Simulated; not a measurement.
# Bi2Te2Se (R-3m): further runs

One crystal, Bi2Te2Se, is run at these levels: LDA, r2SCAN, PBEsol; tasks: band structure.

Everything below comes from runs of the program. Logs are shortened: lines on timing, memory, paths and dates and some standing lists are left out, and cuts for length are marked.

### 1 The crystal as given

The structure is trigonal, space group R-3m (No. 166). The conventional cell has a = 4.322 Å, b = 4.322 Å, c = 31.757 Å, α = 90.00°, β = 90.00°, γ = 120.00°. Around Bi (site symmetry 3m) lie 3 Te at 3.05 Å and 3 Se at 3.11 Å. Around Te (site symmetry 3m) lie 3 Bi at 3.05 Å. Se (site symmetry -3m) has 6 Bi at 3.11 Å as nearest neighbours.

The cell is a database's computed one.

### 2 Band structure, LDA

input.yaml

```yaml
crystal:
  lattice:
    - [2.1609687617, 1.2476358963, 10.5855712543]
    - [-2.1609687617, 1.2476358963, 10.5855712543]
    - [0.0, -2.4952717926, 10.5855712543]
  atoms:
    - { symbol: Bi, position: [0.39172124, 0.39172124, 0.39172124] }
    - { symbol: Bi, position: [0.60827876, 0.60827876, 0.60827876] }
    - { symbol: Te, position: [0.78040487, 0.78040487, 0.78040487] }
    - { symbol: Te, position: [0.21959513, 0.21959513, 0.21959513] }
    - { symbol: Se, position: [0.0, 0.0, 0.0] }
hamiltonian:
  xc: lda
  pseudopotentials: { kind: paw }
kpoints:
  mp_grid: { grid: [7, 7, 7] }
  band_path:
    path:
      - [[0.0, 0.0, 0.0], [0.5, 0.0, 0.0], [0.5, 0.1759276236, -0.1759276236]]
      - [[0.8240723764, 0.5, 0.1759276236], [0.5, 0.5, 0.5], [0.0, 0.0, 0.0], [0.3379638118, 0.0, -0.3379638118]]
      - [[0.6620361882, 0.3379638118, 0.0], [0.5, 0.5, 0.0], [0.6620361882, 0.6620361882, 0.1759276236], [0.5, 0.5, 0.5]]
      - [[0.5, 0.0, 0.0], [0.8240723764, 0.3379638118, 0.3379638118]]
    npoints: 14
scf:
  occupations: { method: fermi_dirac, width: 0.05 }
  n_extra_bands: 12
output:
  forces: true
  stress: true
  eigenvalues: true
  fatbands: true
  write_density: true
  write_potential: true
  elf: true
  volumetric_format: npy
```

Potentials or basis: built-in PAW.

Run with:

```bash
$ dft run input.yaml --threads 2 --pin off --max-ram 5632MiB --backend cpu --events-out ev --progress --plain --runs-dir out
```

Output:

```text
Warning: RAYON_NUM_THREADS=2 ignored (pool sized by the plan → 2); use --threads N
basis.fft_grid_basis auto: the FFT boxes are laid along the combinations [[1, -1, 0], [0, 1, 0], [0, -1, 1]] of the cell's own vectors, 4.322, 10.876 and 4.322 Å long. The dense box has 30×75×30 points. Along the cell's own vectors, as sized, it would have 75×75×75, 6.25 times as many. Of the 12 symmetry operations that the crystal satisfies within crystal.symmetry.tolerance (time reversal apart; of a slab, those that keep its plane) the dense box along the cell's own vectors carries 12, and the one as laid loses 8 of those. basis.fft_grid_basis: typed keeps the cell's own vectors: state it where this run's energies or levels are differenced outside the engine with another run's, or held beside a run that keeps those vectors. Those combinations have planes normal to reciprocal vector 3, as the cell's own vectors have. Each planar average written beside output.write_density, output.write_potential has a row for each plane of the box: 30. The volumetric files lie along those combinations, not along the cell's own vectors: a cube or XSF file states them, and fields.json those of NumPy files.
scf.n_extra_bands = 12 over 39 filled bands (N_el = 78.0): the run solves 51 bands
Engine: dft, x86_64-unknown-linux-gnu
Pseudopotentials: kind: paw
Pseudopotential: Bi, paw, valence charge 15, recommended cutoff 420 eV (normal), Bi.paw
Pseudopotential: Te, paw, valence charge 16, recommended cutoff 420 eV (normal), Te.paw
Pseudopotential: Se, paw, valence charge 16, recommended cutoff 420 eV (normal), Se.paw
Functional definition: SPW92
  exchange = slater_x
  correlation = pw_c
Crystal: 5 atoms, lattice volume = 171.239 Å³
Basis set: ecut = 420 eV, 3335 PW (Γ), FFT grids on a1−a2, a2, −a2+a3
Bands: 51, of which v1, the nominal top of the filled ones, is band 39 counted from 1 (38 counted from 0)
Symmetry: 12 space group operations
Space group: R-3m (ITA 166), of the structure as read, at distance tolerance 5.6e-5 Å
k-points: 44 of 343
Non-local potential: Bi, projectors of the file, l = 0: 2, l = 1: 2, l = 2: 2, l = 3: 2
Non-local potential: Te, projectors of the file, l = 0: 2, l = 1: 2, l = 2: 2, l = 3: 2
Non-local potential: Se, projectors of the file, l = 0: 2, l = 1: 2, l = 2: 3, l = 3: 1
PAW form: soft (Blöchl's): semilocal exchange-correlation on the pseudo side does not see the compensation charge
PAW frozen core: Bi, regenerated for the run's functional, and the local potential with it (the file was generated under x = pbe(κ = 0.804, μ = 0.2195149727645171), c = pbe(β = 0.06672455060314922))
PAW frozen core: Te, regenerated for the run's functional, and the local potential with it (the file was generated under x = pbe(κ = 0.804, μ = 0.2195149727645171), c = pbe(β = 0.06672455060314922))
PAW frozen core: Se, regenerated for the run's functional, and the local potential with it (the file was generated under x = pbe(κ = 0.804, μ = 0.2195149727645171), c = pbe(β = 0.06672455060314922))
PAW one-centre angular grid: Bi, 590 points (default); XC on 64 Gauss nodes
PAW one-centre angular grid: Te, 590 points (default); XC on 64 Gauss nodes
PAW one-centre angular grid: Se, 590 points (default); XC on 64 Gauss nodes
Initial density: superposition of atomic densities (neutral atoms: chi_scale 0, normalization atom), corrected by the library's trained network
Initial wavefunctions: pseudopotential atomic-orbital guess
Functional: x = slater, c = lda
SCF iter   1: F=—  HF=-43210.645688 eV  |F-HF|=—  |Δ(HF+E_count)|=         —  Δρ=3.89e-3  dr2=2.96e-2  ethr=1.77e-3  ⟨swp⟩=8.2  Hψ=10120  notcnv=0  defer=61
preconditioner: auto → Resta (q_TF=auto, 2.393 Å⁻¹)  ε∞=3.3  [insulator: Δε(μ)=0.340 eV  Ē_g=10.006 eV  σ=0.050 eV  W_gap=0.93  n_scr=44 (ndim 8)  ℏωp=15.0 eV  f_vac=0.050  D(μ)=0.01/eV (n_scr^D=0)  ε∞_Penn≈3.3]
SCF iter   2: F=—  HF=-43210.638056 eV  |F-HF|=—  |Δ(HF+E_count)|=   7.63e-3  Δρ=2.14e-3  dr2=9.79e-3  ethr=3.79e-5  ⟨swp⟩=2.5  Hψ=3490  notcnv=0  defer=176
SCF iter   3: F=—  HF=-43210.637267 eV  |F-HF|=—  |Δ(HF+E_count)|=   7.89e-4  Δρ=1.18e-3  dr2=6.46e-3  ethr=1.26e-5  ⟨swp⟩=1.9  Hψ=2338  notcnv=0  defer=176
SCF iter   4: F=—  HF=-43210.636561 eV  |F-HF|=—  |Δ(HF+E_count)|=   7.05e-4  Δρ=2.60e-4  dr2=1.67e-4  ethr=8.28e-6  ⟨swp⟩=1.3  Hψ=2085  notcnv=0  defer=176
SCF iter   5: F=—  HF=-43210.636546 eV  |F-HF|=—  |Δ(HF+E_count)|=   1.48e-5  Δρ=9.98e-5  dr2=1.69e-5  ethr=2.14e-7  ⟨swp⟩=2.1  Hψ=2738  notcnv=0  defer=176
SCF iter   6: F=—  HF=-43210.636427 eV  |F-HF|=—  |Δ(HF+E_count)|=   1.19e-4  Δρ=1.92e-5  dr2=9.81e-7  ethr=2.16e-8  ⟨swp⟩=2.2  Hψ=3594  notcnv=0  defer=176
SCF iter   7: F=—  HF=-43210.636428 eV  |F-HF|=—  |Δ(HF+E_count)|=   2.53e-7  Δρ=9.47e-6  dr2=2.04e-7  ethr=1.26e-9  ⟨swp⟩=2.0  Hψ=3754  notcnv=0  defer=176
SCF iter   8: F=-43210.636428 eV  HF=-43210.636428 eV  |F-HF|=1.03e-9  |Δ(HF+E_count)|=   2.82e-8  Δρ=2.11e-6  dr2=1.70e-8  ethr=1.28e-10  ⟨swp⟩=17.4  Hψ=19182  notcnv=0
SCF 1 converged in 8 iterations: F = -43210.636428 eV  dr2 = 1.70e-8
NSCF: frozen V_eff on 130 k-points
SCF converged after 8 iterations
Free energy (F): -43210.636428 eV
Harris-Foulkes:  -43210.636428 eV  (|F-HF|=1.03e-9)
Internal energy: -43210.636281 eV  (E = F + TS)
E sigma→0 (E₀):  -43210.636354 eV
Entropy (-TS):   -0.000146 eV (-0.029 meV/atom)
Fermi energy:    7.850558 eV
--- Per-component energies (eV) ---
  E_band       = -1198.571995
  E_kinetic    = 1084.900370
  E_local      = -9075.501726  (includes V_loc(G=0)·N_el)
  E_nonlocal   = -68.468666
  E_hartree    = 4293.616504
  E_xc         = -652.283229
  E_vxc        = -597.202310  (∫ρ·V_xc dr)
  E_paw        = -31551.917033  (= ΣΔE_a)
  E_vpaw       = -1129.534080  (= ΣTr[D̂ρ^β])
  E_aug_tail   = -0.002027  (compensation charges beyond the density's cutoff)
  E_ewald      = -7244.545389
  E_core_change = 3.564915  (= ΣΔE_core)
  E_smearing   = -0.000146  (= −TS)
  E_closure    = 0.000000  (closes the sum)
  Σ components = -43210.636428   (vs F -43210.636428, Δ=0.00e0)
--- Forces (eV/Å), atoms counted from 1 ---
  atom   1  Bi     0.00000000     0.00000000    -0.01205135
  atom   2  Bi     0.00000000    -0.00000000     0.01205135
  atom   3  Te     0.00000000     0.00000000    -0.13757429
  atom   4  Te     0.00000000    -0.00000000     0.13757429
  atom   5  Se     0.00000000    -0.00000000     0.00000000
  max |Σ_I F_I| component: 5.55e-17 eV/Å
--- Stress (GPa, compression-positive) ---
       -2.597258       0.000000       0.000000
        0.000000      -2.597258       0.000000
        0.000000       0.000000      -2.753272
  P = ⅓ Tr σ = -2.6493 GPa (-26.493 kbar)
--- Band table (eV; the first three rows and the last of 44) ---
  k-point 0: bands = ["-39.5271", "-39.5245", "-39.5245", "-39.5110", "-39.5110", "-28.4841", "-28.4841", "-28.4836", "-28.4836", "-28.4778", "-28.4778", "-28.4776", "-28.4776", "-28.4750", "-28.4748", "-15.0568", "-15.0568", "-15.0543", "-15.0543", "-15.0426", "-15.0409", "-15.0407", "-15.0407", "-15.0364", "-15.0364", "-5.8992", "-4.7578", "-3.9000", "-1.0927", "-0.6609", "5.8043", "5.9574", "5.9574", "5.9661", "6.6441", "6.6441", "7.0585", "7.0585", "7.6461", "8.0142", "9.0048", "9.0048", "9.7986", "10.1696", "10.1696", "13.4943", "14.0957", "14.1448", "14.3051", "14.3051", "15.1021"]
  k-point 1: bands = ["-39.5271", "-39.5245", "-39.5245", "-39.5110", "-39.5110", "-28.4841", "-28.4839", "-28.4836", "-28.4834", "-28.4779", "-28.4778", "-28.4777", "-28.4775", "-28.4749", "-28.4747", "-15.0589", "-15.0558", "-15.0542", "-15.0518", "-15.0427", "-15.0410", "-15.0407", "-15.0389", "-15.0373", "-15.0360", "-5.7398", "-4.5931", "-3.8045", "-1.1936", "-0.8600", "4.9100", "5.1843", "5.5633", "5.6904", "6.4849", "6.6654", "6.9190", "6.9307", "7.1396", "8.9512", "9.4644", "9.5087", "9.8864", "10.2890", "10.5942", "12.9188", "13.5187", "14.4800", "14.5214", "14.5584", "15.1387"]
  k-point 2: bands = ["-39.5270", "-39.5245", "-39.5245", "-39.5110", "-39.5110", "-28.4841", "-28.4837", "-28.4835", "-28.4829", "-28.4781", "-28.4778", "-28.4778", "-28.4773", "-28.4745", "-28.4744", "-15.0645", "-15.0601", "-15.0502", "-15.0475", "-15.0458", "-15.0415", "-15.0383", "-15.0360", "-15.0345", "-15.0334", "-5.2970", "-4.1383", "-3.5786", "-1.6523", "-1.3210", "3.7036", "4.6168", "4.8148", "5.0059", "5.9015", "5.9132", "6.7270", "6.9229", "7.2131", "8.7557", "9.7174", "9.9235", "10.4884", "10.8806", "11.6896", "12.0562", "13.8840", "14.1704", "15.1599", "15.4362", "15.4425"]
  k-point 43: bands = ["-39.5271", "-39.5245", "-39.5245", "-39.5110", "-39.5110", "-28.4841", "-28.4839", "-28.4836", "-28.4834", "-28.4779", "-28.4778", "-28.4777", "-28.4775", "-28.4749", "-28.4747", "-15.0589", "-15.0558", "-15.0542", "-15.0518", "-15.0427", "-15.0410", "-15.0407", "-15.0389", "-15.0373", "-15.0360", "-5.7272", "-4.6741", "-3.6817", "-1.4596", "-0.6406", "4.8476", "5.4523", "5.5804", "5.6972", "6.0561", "6.3737", "7.0665", "7.0838", "7.4978", "8.6584", "9.3130", "9.4908", "10.0891", "10.4108", "10.6219", "12.9849", "13.6902", "14.0223", "14.5173", "14.5554", "14.8463"]
```

Run time: 30 s. Hardware: 2 threads of Intel Xeon Platinum 8259CL at 2.50GHz (Skylake/Cascade Lake), shared host; peak memory 0.97 GiB.

What came out:

```yaml
Free_energy: -43210.6364 eV
Pressure: -2.6 GPa
Largest_force: 0.138 eV/Å
Band_gap_on_the_k_mesh: 0.37 eV, direct
Band_gap_along_the_path: 0.37 eV, direct
```

Forces on the atoms (eV/Å):
```
Bi   0.000  0.000 -0.012
Bi   0.000  0.000  0.012
Te   0.000  0.000 -0.138
Te   0.000  0.000  0.138
Se   0.000  0.000  0.000
```

Levels at the corners of the path, in eV from the valence-band top:
```tsv
point	band 37	band 38	band 39	band 40	band 41	band 42
Γ	-0.59	-0.59	0.00	0.37	1.36	1.36
L	-1.60	-0.79	-0.52	1.03	1.97	2.83
B1	-1.45	-0.74	-0.54	1.55	2.28	2.85
B	-1.45	-0.74	-0.54	1.55	2.28	2.85
Z	-0.70	-0.70	-0.55	0.79	1.52	1.52
Γ	-0.59	-0.59	0.00	0.37	1.36	1.36
X	-1.42	-0.81	-0.53	1.56	2.52	2.59
Q	-1.42	-0.81	-0.53	1.56	2.52	2.59
F	-1.35	-1.02	-0.92	1.58	1.72	2.39
P1	-1.06	-1.04	-0.96	1.48	1.84	2.25
Z	-0.70	-0.70	-0.55	0.79	1.52	1.52
L	-1.60	-0.79	-0.52	1.03	1.97	2.83
P	-1.06	-1.04	-0.96	1.48	1.84	2.25
```

Caveat: spin-orbit coupling is left out, which as a rule narrows the gap of such compounds by several tenths of an eV; the PAW data sets come from PBE, with cores solved anew for the run's functional, which leaves a small shift of forces and pressure.

(Continued in part 2 of 2.)
